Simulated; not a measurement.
Runs of the program on V. Symmetry: P6_3/mmc, No. 194, hexagonal system. Conventional cell: a = 2.604 Å, b = 2.604 Å, c = 4.723 Å, α = 90.00°, β = 90.00°, γ = 120.00°. V (site symmetry -6m2) has 12 V at 2.60 to 2.80 Å as nearest neighbours. This isn't the form of V at room conditions, which is bcc.

```csv
task,level,cutoff (eV),pressure (GPa),moment (μB),V0 of scaled cells (Å³/atom),B0 (GPa)
band structure,PBEsol,262,(a),0.00,-,-
equation of state,PBEsol,-,-,-,(b),188
equation of state,r2SCAN,-,-,-,13.61,183
band structure,LDA,261,-12.9,0.00,-,-
```

Alike in all rows: potentials or basis all-electron LAPW, scalar-relativistic; spin collinear, ferromagnetic start; cell as given; k mesh 12 × 12 × 6; smearing fermi-dirac 0.05 eV; basis error allowed 0.001 eV/atom.

**Question.** Fill in the values left out.

**Answer.** (a) -7.2; (b) 13.30.

Caveats: the starting moments weren't kept; the cell was scaled at fixed shape and fractional positions, which overstates the stiffness of a crystal with free parameters, most of all of layers and chains (some runs).

Wall time of the runs with 2 atoms in the input: LDA band structure, 20 s; PBEsol band structure, 20 s; PBEsol equation of state, 1.9 min; r2SCAN equation of state, 4.6 min. They ran on 2 threads of Arm Neoverse V1 or Arm Neoverse V2. Each time covers all that its run computed. The hosts were shared, so the times are rough. The program was a development build.
